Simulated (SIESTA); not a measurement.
SnS:

```
Sn S
1.0
     0.00000    3.26514    3.26514
     3.26514    0.00000    3.26514
     3.26514    3.26514    0.00000
Sn S
1 1
Direct
  0.00000 0.00000 0.00000
  0.25000 0.25000 0.25000
```

Measurements of this composition are mostly on another form, of space group No. 62.

Base run:

| Quantity | Value |
| --- | --- |
| Program | SIESTA 5.4.2 |
| Functional | LDA |
| Potentials or basis | PseudoDojo 0.4 standard (LDA files) |
| Basis | DZP (energy shift 0.003 Ry; two zetas on semicore shells) |
| Grid cutoff | 500 Ry |
| Energy shift | 0.003 Ry |
| k mesh | 7 × 7 × 7 |
| Occupations | fermi-dirac, width 0.05 eV |
| Spin | no spin polarisation |

Its results: band gap on the k mesh 0.26 eV, indirect (least direct gap 0.70 eV); pressure -2.0 GPa.

**Question.** The run is repeated on the same cell with these changes: functional from LDA to PBEsol; potentials or basis from PseudoDojo 0.4 standard (LDA files) to PseudoDojo 0.4 standard (PBEsol files). What comes out?

**Answer.** Band gap on the k mesh 0.29 eV, indirect (least direct gap 0.73 eV); pressure -0.9 GPa.

Caveats: spin-orbit coupling is left out, which moves the levels of the heavy elements; an odd mesh through Γ misses points on the zone boundary, where band edges often lie; the basis of atomic orbitals isn't converged, which shifts pressures, moduli and gaps.

Wall times with 2 atoms in the input: LDA single point, 17 s; PBEsol single point, 19 s. They ran on one thread of Arm Neoverse V2. This isn't a like-for-like benchmark. The hosts were shared, so the times are rough.
